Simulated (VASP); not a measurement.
Input of a VASP 6.6.1 run:

The input INCAR:

```
PREC = Accurate
ENCUT = 520
EDIFF = 1E-6
ISMEAR = 0
SIGMA = 0.02
LREAL = F
LASPH = T
NELM = 60
ALGO = Normal
ISIF = 2
LWAVE = F
LCHARG = F
GGA = PE
NBANDS = 16
```

KPOINTS

```
Automatic mesh
0
Gamma
  8 8 8
```

Contents of POSCAR:

```
HgS
1.0
    0.0000000000      2.9258500000      2.9258500000
    2.9258500000      0.0000000000      2.9258500000
    2.9258500000      2.9258500000      0.0000000000
Hg S
1 1
Direct
    0.0000000000      0.0000000000      0.0000000000
    0.7500000000      0.7500000000      0.7500000000
```

Potentials or basis: VASP PAW PBE potentials, release 64 (Hg, S).

The run is started by

```bash
$ cat potpaw_PBE.64/Hg/POTCAR potpaw_PBE.64/S/POTCAR > POTCAR
$ mpirun -np 1 vasp_std > vasp.out
```

Question: Estimate the pressure.

Answer: 4.6 GPa.

Question: Estimate the band gap on the k mesh.

Answer: None (metal or under the smearing width).

Spin-orbit coupling is left out, which matters for the levels of Hg.

The PBE single point behind this (2 atoms in its input) needed 13 s of wall time on one MPI rank of AMD EPYC 9R45 (Zen 5). The host was shared, so the time is rough.
